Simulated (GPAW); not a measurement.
# MgSe: single point with TB-mBJ

The system is MgSe.

```
Se Mg
1.0
     0.00000    2.96893    2.96893
     2.96893    0.00000    2.96893
     2.96893    2.96893    0.00000
Se Mg
1 1
Direct
  0.75000 0.75000 0.75000
  0.00000 0.00000 0.00000
```

The cell comes from a database or a generator and needn't be the stable form of this composition.

```
Program             : GPAW 26.7.0
Task                : single point
Functional          : TB-mBJ
Potentials or basis : GPAW PAW data sets for LDA (gpaw-data 1.2.1)
Cutoff              : 800 eV
Basis               : pw
k mesh              : 8 × 8 × 8
Occupations         : fermi-dirac, width 0.05 eV
Spin                : no spin polarisation
Maxiter             : 150
```

```
Band gap on the k mesh : 4.03 eV, direct
```

Levels at points of the mesh, in eV from the valence-band top:
```tsv
k point	band 4	band 5	band 6	band 7	band 8	band 9	band 10	band 11	band 12
(0.00, 0.00, 0.00)	-42.08	-11.34	0.00	0.00	0.00	4.03	7.84	7.84	7.84
(0.50, 0.50, 0.00)	-42.08	-10.63	-2.63	-0.99	-0.99	4.51	5.74	11.91	12.58
(0.50, 0.50, 0.50)	-42.08	-10.81	-2.85	-0.33	-0.33	5.31	7.66	7.66	9.46
```

Wall time 65 s on 1 thread of Intel(R) Xeon(R) Platinum 8488C (Sapphire Rapids), on a shared host, peak memory 0.26 GiB.

Caveat: a model potential gives levels but no total energy. A k mesh can miss the band edges.
